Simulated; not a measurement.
**YC₂: do energies and stresses tell the same story?**

Theory: DFT PBEsol, scalar-relativistic, plane waves, PAW.

Settings: cutoff 420 eV, Γ-centred mesh 16×16×16 on the computed 3-atom cell, Gaussian smearing of 0.10 eV; no spin polarisation.

Relaxed cell: I4/mmm, a = 3.623 Å, b = 3.623 Å, c = 6.152 Å, α = 90.00°, β = 90.00°, γ = 90.00°, 3 atoms in the primitive cell. Whether it is the stable form of this composition wasn't checked.

Energies at zero smearing and pressures from the stress tensor, at volumes with shape and atoms relaxed:
```json
{"V (Å³/atom)": "12.650", "E − E(first) (meV/atom)": "0.00", "P (GPa)": "8.40"}
{"V (Å³/atom)": "13.054", "E − E(first) (meV/atom)": "-15.26", "P (GPa)": "3.86"}
{"V (Å³/atom)": "13.458", "E − E(first) (meV/atom)": "-19.95", "P (GPa)": "0.00"}
{"V (Å³/atom)": "13.862", "E − E(first) (meV/atom)": "-15.69", "P (GPa)": "-3.28"}
{"V (Å³/atom)": "14.265", "E − E(first) (meV/atom)": "-3.82", "P (GPa)": "-6.04"}
```

Q: Check P = −dE/dV between neighbouring volumes, and get the bulk modulus from the pressures alone.

A: With 1 eV/Å³ = 160.2 GPa:
```
middle V (Å³/atom)  −ΔE/ΔV (GPa) mean P (GPa)
            12.852         6.056         6.128
            13.256         1.863         1.927
            13.660        -1.694        -1.641
            14.063        -4.709        -4.663
```

The two differ by 0.07 GPa at most. The mean of two end pressures misses the average over a step by about ΔV² P″/12, up to 0.06 GPa here; with that taken off 0.01 GPa remains. Around V = 13.458 Å³/atom, the two neighbours give B = −V ΔP/ΔV = 13.458 × 7.14 / 0.807 = 118.9 GPa, against B0 = 118.3 GPa from the Birch–Murnaghan fit of the energies.

Wall-clock times with 3 atoms in the input, where recorded: PBEsol fixed-volume relaxation (7 runs), 38 to 43 s each; PBEsol single point, 50 s; PBEsol cell relaxation, 78 s. They ran on one thread of Arm Neoverse V2. Launch command: `dft run input.yaml --threads 1 --pin off --max-ram 2560MiB --backend cpu --events-out ev --progress --plain --runs-dir out`. Each time covers all that its run computed. The hosts were shared with other jobs. The program was a development build.
